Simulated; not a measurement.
# LaAlGe (I4_1md): response to moved atoms and strain

How does LaAlGe (I4_1md) push back when it is distorted? Each run changes the relaxed cell in one way.

Method: DFT r²SCAN, scalar-relativistic, plane waves, PAW.

2 further runs of the same task are left out: 2 that didn't finish.

**1. The system as given**

The structure is tetragonal, space group I4_1md (No. 109). Conventional cell: a = 4.380 Å, b = 4.380 Å, c = 14.754 Å, α = 90.00°, β = 90.00°, γ = 90.00°. Around La (site symmetry 2mm) lie 6 Ge at 3.29 to 3.33 Å and 6 Al at 3.29 to 3.33 Å. Around Al (site symmetry 2mm) lie 3 Ge at 2.46 to 2.51 Å. Around Ge (site symmetry 2mm) lie 3 Al at 2.46 to 2.51 Å.

Coordinates:

```
La Al Ge
1.0
    -2.18976    2.18976    7.37690
     2.18976   -2.18976    7.37690
     2.18976    2.18976   -7.37690
La Al Ge
2 2 2
Direct
  0.74967 0.74967 0.00000
  0.49967 0.99967 0.50000
  0.33283 0.33283 0.00000
  0.08283 0.58283 0.50000
  0.16579 0.16579 0.00000
  0.91579 0.41579 0.50000
```

This cell comes from an earlier session at r²SCAN: 23.582 Å³/atom at -0.04 GPa, on a 10×10×10 mesh.

The changes: atom 4 (Al) moved 0.05 Å along y; strain e2 = +0.03, atoms carried along; all atoms moved at random (σ = 0.03 Å), cell strained at random (1 %).

**2. Atom 4 (Al) moved 0.05 Å along y**

Input file input.yaml:

```yaml
crystal:
  lattice:
    - [-2.1897554723, 2.1897554723, 7.3768974985]
    - [2.1897554723, -2.1897554723, 7.3768974985]
    - [2.1897554723, 2.1897554723, -7.3768974985]
  atoms:
    - { symbol: La, position: [0.7496735744, 0.7496735744, 0.0] }
    - { symbol: La, position: [0.4996735744, -0.0003264256, 0.5] }
    - { symbol: Al, position: [0.3328330389, 0.3328330389, 0.0] }
    - { symbol: Al, position: [0.0942498388, 0.5828330389, 0.5114167999] }
    - { symbol: Ge, position: [0.1657933867, 0.1657933867, 0.0] }
    - { symbol: Ge, position: [0.9157933867, 0.4157933867, 0.5] }
basis:
  ecutwfc: 500
  ecutrho_ratio: 4
kpoints:
  mp_grid: { grid: [10, 10, 10] }
hamiltonian:
  xc: r2scan
scf:
  occupations: { method: gaussian, width: 0.05 }
output:
  forces: true
  stress: true
  eigenvalues: true
  write_density: true
  write_potential: true
  elf: true
  volumetric_format: npy
```

The run is started by

```sh
> dft run input.yaml --threads 4 --pin off --max-ram 8192MiB --backend cpu --events-out ev --progress --plain --runs-dir out
```

What it wrote:

```text
Warning: RAYON_NUM_THREADS=4 ignored (pool sized by the plan → 4); use --threads N
basis.fft_grid_basis auto: the FFT boxes are laid along the combinations [[1, -1, 0], [0, 1, 0], [1, 0, 1]] of the cell's own vectors, 6.194, 8.001 and 4.380 Å long. The dense box has 48×60×32 points. Along the cell's own vectors, as sized, it would have 60×60×60, 2.34 times as many. Of the 2 symmetry operations that the crystal satisfies within crystal.symmetry.tolerance (time reversal apart; of a slab, those that keep its plane) the dense box along the cell's own vectors carries 2, and the one as laid loses 1 of those. basis.fft_grid_basis: typed keeps the cell's own vectors: state it where this run's energies or levels are differenced outside the engine with another run's, or held beside a run that keeps those vectors. Those combinations have planes normal to reciprocal vector 3, as the cell's own vectors have. Each planar average written beside output.write_density, output.write_potential has a row for each plane of the box: 32. The volumetric files lie along those combinations, not along the cell's own vectors: a cube or XSF file states them, and fields.json those of NumPy files.
Engine: dft, x86_64-unknown-linux-gnu
Pseudopotentials: kind: paw
Pseudopotential: La, paw, valence charge 11, recommended cutoff 500 eV (meta_gga), La.paw
Pseudopotential: Al, paw, valence charge 3, recommended cutoff 500 eV (meta_gga), Al.paw
Pseudopotential: Ge, paw, valence charge 14, recommended cutoff 500 eV (meta_gga), Ge.paw
Functional definition: r2SCAN
  parameter k0 = 0.174
  parameter k1 = 0.065
  parameter a1 = 4.9479
  exchange = r2scan_x(k0 = k0, k1 = k1, a1 = a1)
  correlation = r2scan_c
Crystal: 6 atoms, lattice volume = 141.490 Å³
Basis set: ecut = 500 eV, 3595 PW (Γ), FFT grids on a1−a2, a2, a1+a3, exchange–correlation on 192×240×128 points (64 copies of the dense FFT grid, shifted against one another)
Bands: 34, of which v1, the nominal top of the filled ones, is band 28 counted from 1 (27 counted from 0)
Symmetry: 2 space group operations
Space group: Cm (ITA 8), of the structure as read, at distance tolerance 5.2e-5 Å
k-points: 282 of 1000 (time reversal used)
Non-local potential: La, projectors of the file, l = 0: 3, l = 1: 2, l = 2: 2, l = 3: 3
Non-local potential: Al, projectors of the file, l = 0: 2, l = 1: 2, l = 2: 1
Non-local potential: Ge, projectors of the file, l = 0: 2, l = 1: 2, l = 2: 3, l = 3: 1
PAW form: soft (Blöchl's): semilocal exchange-correlation on the pseudo side does not see the compensation charge
PAW frozen core: La, regenerated for the run's functional (the file was generated under x = pbe(κ = 0.804, μ = 0.2195149727645171), c = pbe(β = 0.06672455060314922))
PAW frozen core: Al, regenerated for the run's functional (the file was generated under x = pbe(κ = 0.804, μ = 0.2195149727645171), c = pbe(β = 0.06672455060314922))
PAW frozen core: Ge, regenerated for the run's functional (the file was generated under x = pbe(κ = 0.804, μ = 0.2195149727645171), c = pbe(β = 0.06672455060314922))
PAW one-centre angular grid: La, 974 points (default); XC on 160 Gauss nodes
PAW one-centre angular grid: Al, 302 points (default); XC on 160 Gauss nodes
PAW one-centre angular grid: Ge, 590 points (default); XC on 160 Gauss nodes
Initial density: superposition of atomic densities (neutral atoms: chi_scale 0, normalization atom), corrected by the library's trained network
Initial wavefunctions: pseudopotential atomic-orbital guess
Functional: x = r2scan, c = r2scan; τ floored in thin density (d = 2e-4 eV/Å³)
SCF iter   1: F=—  HF=-22220.682207 eV  |F-HF|=—  |Δ(HF+E_count)|=         —  Δρ=7.67e-3  dr2=1.09e-1  dr2_τ=2.13e-2  ethr=1.77e-3  ⟨swp⟩=6.7  Hψ=43583  notcnv=0
preconditioner: auto → Kerker (q_TF=auto, 2.338 Å⁻¹)  [metal: Δε(μ)=0.023 eV  Ē_g=10.689 eV  σ=0.050 eV  W_gap=0.25  n_scr=32 (ndim 8)  ℏωp=17.7 eV  f_vac=0.000  D(μ)=1.00/eV (n_scr^D=2)]
SCF iter   2: F=—  HF=-22220.808472 eV  |F-HF|=—  |Δ(HF+E_count)|=   1.26e-1  Δρ=4.24e-3  dr2=4.07e-2  dr2_τ=5.97e-4  ethr=1.95e-4  ⟨swp⟩=4.0  Hψ=22868  notcnv=0  defer=459
SCF iter   3: F=—  HF=-22220.802159 eV  |F-HF|=—  |Δ(HF+E_count)|=   6.31e-3  Δρ=1.80e-3  dr2=6.28e-3  dr2_τ=1.75e-4  ethr=7.28e-5  ⟨swp⟩=3.9  Hψ=19026  notcnv=0  defer=459
SCF iter   4: F=—  HF=-22220.801427 eV  |F-HF|=—  |Δ(HF+E_count)|=   7.32e-4  Δρ=5.71e-4  dr2=5.80e-4  dr2_τ=1.25e-5  ethr=1.12e-5  ⟨swp⟩=3.0  Hψ=18847  notcnv=0  defer=459
SCF iter   5: F=—  HF=-22220.801562 eV  |F-HF|=—  |Δ(HF+E_count)|=   1.34e-4  Δρ=2.57e-4  dr2=1.52e-4  dr2_τ=1.12e-6  ethr=1.04e-6  ⟨swp⟩=2.2  Hψ=18173  notcnv=0  defer=459
SCF iter   6: F=—  HF=-22220.801605 eV  |F-HF|=—  |Δ(HF+E_count)|=   4.32e-5  Δρ=6.37e-5  dr2=7.53e-6  dr2_τ=1.01e-7  ethr=2.72e-7  ⟨swp⟩=2.0  Hψ=16469  notcnv=0  defer=459
SCF iter   7: F=—  HF=-22220.801667 eV  |F-HF|=—  |Δ(HF+E_count)|=   6.24e-5  Δρ=1.73e-5  dr2=6.15e-7  dr2_τ=4.60e-9  ethr=1.34e-8  ⟨swp⟩=2.9  Hψ=19314  notcnv=0  defer=459
SCF iter   8: F=—  HF=-22220.801668 eV  |F-HF|=—  |Δ(HF+E_count)|=   2.11e-7  Δρ=1.06e-5  dr2=1.59e-7  dr2_τ=1.58e-9  ethr=1.79e-10  ⟨swp⟩=19.6  Hψ=88775  notcnv=0
SCF iter   9: F=-22220.801667 eV  HF=-22220.801667 eV  |F-HF|=6.21e-9  |Δ(HF+E_count)|=   9.36e-8  Δρ=3.28e-6  dr2=2.41e-8  dr2_τ=1.25e-10  ethr=1.79e-10  ⟨swp⟩=8.5  Hψ=66373  notcnv=0
SCF 1 converged in 9 iterations: F = -22220.801667 eV  dr2 = 2.41e-8
SCF converged after 9 iterations
Free energy (F): -22220.801667 eV
Harris-Foulkes:  -22220.801667 eV  (|F-HF|=6.21e-9)
Internal energy: -22220.800435 eV  (E = F + TS)
E sigma→0 (E₀):  -22220.801051 eV
Entropy (-TS):   -0.001233 eV (-0.205 meV/atom)
Fermi energy:    10.573576 eV
--- Per-component energies (eV) ---
  E_band       = -335.362949
  E_kinetic    = 653.551067
  E_local      = -5805.431070  (includes V_loc(G=0)·N_el)
  E_nonlocal   = 1046.458391
  E_hartree    = 2524.449004
  E_xc         = -477.588631
  E_vxc        = -520.428233  (∫ρ·V_xc dr)
  E_paw        = -15889.843510  (= ΣΔE_a)
  E_vpaw       = -784.518716  (= ΣTr[D̂ρ^β])
  E_aug_tail   = 0.000026  (compensation charges beyond the density's cutoff)
  E_vtau       = 26.106930  (kinetic-family band-sum trace: ∫τ·v_τ [+ j·A + Jᵃ·Aᵃ] dr)
  E_ewald      = -4270.240988
  E_core_change = -2.154723  (= ΣΔE_core)
  E_smearing   = -0.001233  (= −TS)
  E_closure    = -0.000000  (closes the sum)
  Σ components = -22220.801667   (vs F -22220.801667, Δ=0.00e0)
--- Forces (eV/Å), atoms counted from 1 ---
  atom   1  La    -0.00000000     0.04893735     0.00128567
  atom   2  La     0.00000000     0.08627406    -0.00385820
  atom   3  Al    -0.00000000     0.01080512    -0.00870503
  atom   4  Al     0.00000000    -0.08452610    -0.00886995
  atom   5  Ge    -0.00000000    -0.04276520     0.00840730
  atom   6  Ge     0.00000000    -0.01872210     0.01172747
  max |Σ_I F_I| component: 1.27e-5 eV/Å
--- Stress (GPa, compression-positive) ---
       -0.056121       0.000000       0.000000
        0.000000      -0.048643      -0.012841
        0.000000      -0.012841       0.017311
  P = ⅓ Tr σ = -0.0292 GPa (-0.292 kbar)
--- Band table (eV; the first three rows and the last of 282) ---
  k-point 0: bands = ["-23.3336", "-23.3031", "-14.4500", "-14.4484", "-14.4433", "-14.4428", "-14.3947", "-14.3938", "-14.3919", "-14.3914", "-14.3876", "-14.3865", "-6.9067", "-6.5945", "-6.5943", "-6.5642", "-6.5638", "-6.4559", "-0.3836", "1.3650", "4.0051", "8.0369", "8.0391", "8.4140", "8.7991", "8.9285", "8.9474", "10.1166", "10.8269", "11.1712", "11.8557", "12.2437", "12.2453", "12.3187"]
  k-point 1: bands = ["-23.3304", "-23.3015", "-14.4497", "-14.4483", "-14.4433", "-14.4428", "-14.3950", "-14.3941", "-14.3919", "-14.3913", "-14.3873", "-14.3862", "-6.8843", "-6.6284", "-6.6173", "-6.5979", "-6.5865", "-6.4535", "-0.2089", "1.3844", "4.1144", "7.3693", "7.4267", "8.3277", "8.6367", "8.9592", "9.6773", "10.2826", "11.0527", "11.1196", "11.5402", "11.9153", "12.2258", "12.4085"]
  k-point 2: bands = ["-23.3219", "-23.2978", "-14.4490", "-14.4480", "-14.4434", "-14.4428", "-14.3955", "-14.3947", "-14.3921", "-14.3910", "-14.3864", "-14.3854", "-6.8282", "-6.7104", "-6.6715", "-6.6678", "-6.6394", "-6.4557", "0.2129", "1.4064", "4.2804", "6.6523", "6.6919", "7.6199", "8.5091", "8.9592", "10.0610", "10.7409", "10.8119", "11.1137", "11.3144", "11.5392", "12.5188", "12.6131"]
  k-point 281: bands = ["-23.3184", "-23.3184", "-14.4495", "-14.4489", "-14.4434", "-14.4428", "-14.3946", "-14.3939", "-14.3918", "-14.3913", "-14.3873", "-14.3867", "-6.6927", "-6.6921", "-6.6274", "-6.6270", "-6.5303", "-6.5301", "0.3232", "0.3243", "5.8486", "5.8492", "8.0751", "8.0764", "8.8541", "8.8592", "9.1240", "9.1294", "11.7236", "11.7246", "12.0592", "12.0594", "12.6438", "12.6441"]
```

Run time: 50 s. Hardware: 4 threads of Intel Xeon 6975P-C (Granite Rapids), shared host; peak memory 1.8 GiB.

This gives: volume 23.582 Å³/atom, pressure -0.03 GPa, no gap.

Forces on the atoms, as numbers:

| atom | x (eV/Å) | y (eV/Å) | z (eV/Å) |
| --- | --- | --- | --- |
| La1 | 0.000 | 0.049 | 0.001 |
| La2 | 0.000 | 0.086 | -0.004 |
| Al3 | 0.000 | 0.011 | -0.009 |
| Al4 | 0.000 | -0.085 | -0.009 |
| Ge5 | 0.000 | -0.043 | 0.008 |
| Ge6 | 0.000 | -0.019 | 0.012 |

Axes a, b and c in the maps are those of this run's conventional cell (a, b, c = 15.390, 4.380, 4.380 Å).

Density in a lattice plane of the grid's cell (edges 15.39 and 4.38 Å, at 0.000 of the third edge), which holds La and Al and Ge.

Ten even steps from ' ' (0.06 e/Å³) to '@' (50.16 e/Å³):
```
                                        @@      
                                                
                                                
                                                
                            ::                  
                            ::                  
```
Columns run along the first of these edges and rows up along the second, over one cell in 24 and 6 even steps from the bottom left corner. Atoms in the plane (fractional): La at (0.25, 0.25), La at (0.00, 0.50), Al at (0.67, 0.67), Al at (0.42, 0.91), Ge at (0.83, 0.83), Ge at (0.58, 0.08).

ELF in the same plane.

Ten even steps from ' ' (0.01) to '@' (0.84):
```
..::  ..--::....==..  ++%%++**@@--==%%--..::**..
@@@@==::##==..  --##@@%%==--++....::%%==--**::##
  %%==::--::%%##::++%%++..::++**--++**####--==@@
@@##    ..@@--@@++--##**--++**####--::::::..==@@
..  ..  ++@@--@@::**%%##%%==  ::**--::++##**::..
......  ..%%##..--++  --@@--  ==##==****--==**::
```
Columns run along the first of these edges and rows up along the second, over one cell in 24 and 6 even steps from the bottom left corner. Atoms in the plane (fractional): La at (0.25, 0.25), La at (0.00, 0.50), Al at (0.67, 0.67), Al at (0.42, 0.91), Ge at (0.83, 0.83), Ge at (0.58, 0.08).

Both are smooth fields of the valence electrons: close to the nuclei they are not physical.

Maxima of ELF outside the ion cores: 0.82 beside Al, off the lines to its neighbours, 1.2 Å from Al; 0.80 on the Al–Ge line, 1.1 Å from Al; 0.68 beside Ge, off the lines to its neighbours, 1.3 Å from Ge.

**3. Strain e2 = +0.03, atoms carried along**

Input file input.yaml:

```yaml
crystal:
  lattice:
    - [-2.1897554723, 2.2554481365, 7.3768974985]
    - [2.1897554723, -2.2554481365, 7.3768974985]
    - [2.1897554723, 2.2554481365, -7.3768974985]
  atoms:
    - { symbol: La, position: [0.7496735744, 0.7496735744, 0.0] }
    - { symbol: La, position: [0.4996735744, -0.0003264256, 0.5] }
    - { symbol: Al, position: [0.3328330389, 0.3328330389, 0.0] }
    - { symbol: Al, position: [0.0828330389, 0.5828330389, 0.5] }
    - { symbol: Ge, position: [0.1657933867, 0.1657933867, 0.0] }
    - { symbol: Ge, position: [0.9157933867, 0.4157933867, 0.5] }
basis:
  ecutwfc: 500
  ecutrho_ratio: 4
kpoints:
  mp_grid: { grid: [10, 10, 10] }
hamiltonian:
  xc: r2scan
scf:
  occupations: { method: gaussian, width: 0.05 }
output:
  forces: true
  stress: true
  eigenvalues: true
```

The run is started by

```sh
> dft run input.yaml --threads 4 --pin off --max-ram 8192MiB --backend cpu --events-out ev --progress --plain --runs-dir out
```

What it wrote (excerpt; [...] marks lines left out):

```text
Warning: RAYON_NUM_THREADS=4 ignored (pool sized by the plan → 4); use --threads N
[...]
[... 5 set-up lines as earlier in the session ...]
[...]
Crystal: 6 atoms, lattice volume = 145.734 Å³
Basis set: ecut = 500 eV, 3705 PW (Γ), FFT grids on a1+a3, a2+a3, a3, exchange–correlation on 144×128×240 points (64 copies of the dense FFT grid, shifted against one another)
Bands: 34, of which v1, the nominal top of the filled ones, is band 28 counted from 1 (27 counted from 0)
Symmetry: 4 space group operations
Space group: Imm2 (ITA 44), of the structure as read, at distance tolerance 5.3e-5 Å
k-points: 171 of 1000 (time reversal used)
[...]
SCF iter   9: F=-22220.758395 eV  HF=-22220.758395 eV  |F-HF|=7.46e-9  |Δ(HF+E_count)|=   1.86e-7  Δρ=2.88e-6  dr2=1.92e-8  dr2_τ=1.97e-10  ethr=1.79e-10  ⟨swp⟩=15.9  Hψ=30528  notcnv=0
[...]
SCF converged after 9 iterations
Free energy (F): -22220.758395 eV
[...]
E sigma→0 (E₀):  -22220.757650 eV
Entropy (-TS):   -0.001490 eV (-0.248 meV/atom)
Fermi energy:    10.198798 eV
[...]
--- Forces (eV/Å), atoms counted from 1 ---
  atom   1  La     0.00000000    -0.00000000     0.03406281
  atom   2  La    -0.00000000     0.00000000     0.07906362
  atom   3  Al     0.00000000    -0.00000000     0.15972722
  atom   4  Al    -0.00000000     0.00000000    -0.05585548
  atom   5  Ge     0.00000000    -0.00000000     0.00648196
  atom   6  Ge    -0.00000000     0.00000000    -0.22349820
[...]
--- Stress (GPa, compression-positive) ---
       -1.332185       0.000000       0.000000
        0.000000      -3.229377       0.000000
        0.000000       0.000000      -1.103880
  P = ⅓ Tr σ = -1.8885 GPa (-18.885 kbar)
--- Band table (eV; the first three rows and the last of 171) ---
[...]
```

Run time: 22 s. Hardware: 4 threads of Intel Xeon 6975P-C (Granite Rapids), shared host; peak memory 1.3 GiB.

This gives: volume 24.289 Å³/atom, pressure -1.89 GPa, no gap.

Forces on the atoms, as numbers:

| atom | x (eV/Å) | y (eV/Å) | z (eV/Å) |
| --- | --- | --- | --- |
| La1 | 0.000 | 0.000 | 0.034 |
| La2 | 0.000 | 0.000 | 0.079 |
| Al3 | 0.000 | 0.000 | 0.160 |
| Al4 | 0.000 | 0.000 | -0.056 |
| Ge5 | 0.000 | 0.000 | 0.006 |
| Ge6 | 0.000 | 0.000 | -0.223 |

**4. All atoms moved at random (σ = 0.03 Å), cell strained at random (1 %)**

Input file input.yaml:

```yaml
crystal:
  lattice:
    - [-2.1247134319, 2.1697355535, 7.3149145281]
    - [2.2693282939, -2.1991501815, 7.3665733763]
    - [2.1131031162, 2.1875398657, -7.3236459552]
  atoms:
    - { symbol: La, position: [0.7562224412, 0.7498586656, 0.0065323779] }
    - { symbol: La, position: [0.5022521946, -0.0075010776, 0.4970141394] }
    - { symbol: Al, position: [0.3345659266, 0.3373319932, 0.0017740029] }
    - { symbol: Al, position: [0.0827601108, 0.5861950165, 0.5041197831] }
    - { symbol: Ge, position: [0.1566320595, 0.1668433833, -0.0060955858] }
    - { symbol: Ge, position: [0.9141672673, 0.413872019, 0.4966552824] }
basis:
  ecutwfc: 500
  ecutrho_ratio: 4
kpoints:
  mp_grid: { grid: [10, 10, 10] }
hamiltonian:
  xc: r2scan
scf:
  occupations: { method: gaussian, width: 0.05 }
output:
  forces: true
  stress: true
  eigenvalues: true
```

The run is started by

```sh
> dft run input.yaml --threads 4 --pin off --max-ram 8192MiB --backend cpu --events-out ev --progress --plain --runs-dir out
```

What it wrote (excerpt; [...] marks lines left out):

```text
Warning: RAYON_NUM_THREADS=4 ignored (pool sized by the plan → 4); use --threads N
[...]
[... 5 set-up lines as earlier in the session ...]
[...]
Crystal: 6 atoms, lattice volume = 140.160 Å³
Basis set: ecut = 500 eV, 3549 PW (Γ), FFT grids on a1+a3, a2+a3, −a1, exchange–correlation on 128×128×240 points (64 copies of the dense FFT grid, shifted against one another)
Bands: 34, of which v1, the nominal top of the filled ones, is band 28 counted from 1 (27 counted from 0)
Symmetry: 1 space group operations
Space group: P1 (ITA 1), of the structure as read, at distance tolerance 5.2e-5 Å
k-points: 504 of 1000 (time reversal used)
[...]
SCF iter   9: F=-22220.765135 eV  HF=-22220.765135 eV  |F-HF|=5.32e-9  |Δ(HF+E_count)|=   1.06e-7  Δρ=2.78e-6  dr2=1.79e-8  dr2_τ=1.55e-10  ethr=1.79e-10  ⟨swp⟩=15.6  Hψ=91765  notcnv=0
[...]
SCF converged after 9 iterations
Free energy (F): -22220.765135 eV
[...]
E sigma→0 (E₀):  -22220.764417 eV
Entropy (-TS):   -0.001437 eV (-0.240 meV/atom)
Fermi energy:    10.673199 eV
[...]
--- Forces (eV/Å), atoms counted from 1 ---
  atom   1  La     0.05186549    -0.23536556    -0.02266951
  atom   2  La     0.22818113    -0.13792481     0.09980347
  atom   3  Al    -0.03856041     0.02933377    -0.44925260
  atom   4  Al    -0.11037867     0.08166478     0.07187825
  atom   5  Ge    -0.07513270     0.15365210     0.24955018
  atom   6  Ge    -0.05597904     0.10864554     0.05066587
[...]
--- Stress (GPa, compression-positive) ---
        0.424104       0.357922      -1.283618
        0.357922       1.048166       0.372858
       -1.283619       0.372857       0.950684
  P = ⅓ Tr σ = 0.8077 GPa (8.077 kbar)
--- Band table (eV; the first three rows and the last of 504) ---
[...]
```

Run time: 74 s. Hardware: 4 threads of Intel Xeon 6975P-C (Granite Rapids), shared host; peak memory 2.4 GiB.

Read off: volume 23.360 Å³/atom, pressure 0.81 GPa, a metal on this mesh.

Forces on the atoms, as numbers:

| atom | x (eV/Å) | y (eV/Å) | z (eV/Å) |
| --- | --- | --- | --- |
| La1 | 0.052 | -0.235 | -0.023 |
| La2 | 0.228 | -0.138 | 0.100 |
| Al3 | -0.039 | 0.029 | -0.449 |
| Al4 | -0.110 | 0.082 | 0.072 |
| Ge5 | -0.075 | 0.154 | 0.250 |
| Ge6 | -0.056 | 0.109 | 0.051 |

**5. Results**

| change | change of free energy (meV/atom) | largest force (eV/Å) | largest change of stress (GPa) |
| --- | --- | --- | --- |
| atom 4 (Al) moved 0.05 Å along y | 0.35 | 0.086 | 0.01 |
| strain e2 = +0.03, atoms carried along | 7.56 | 0.223 | 3.17 |
| all atoms moved at random (σ = 0.03 Å), cell strained at random (1 %) | 6.44 | 0.452 | 1.28 |

Moving atom 4 by 0.05 Å meets a restoring force of 0.085 eV/Å along the move, a force constant of about 1.7 eV/Å². The strain e2 = +0.03 changes that stress component by -3.17 GPa (compression positive), a ratio of 106 GPa; that is a secant over a finite strain with the atoms carried along, not the elastic constant. No change lowers the energy by more than 0.5 meV/atom; other distortions weren't tried.
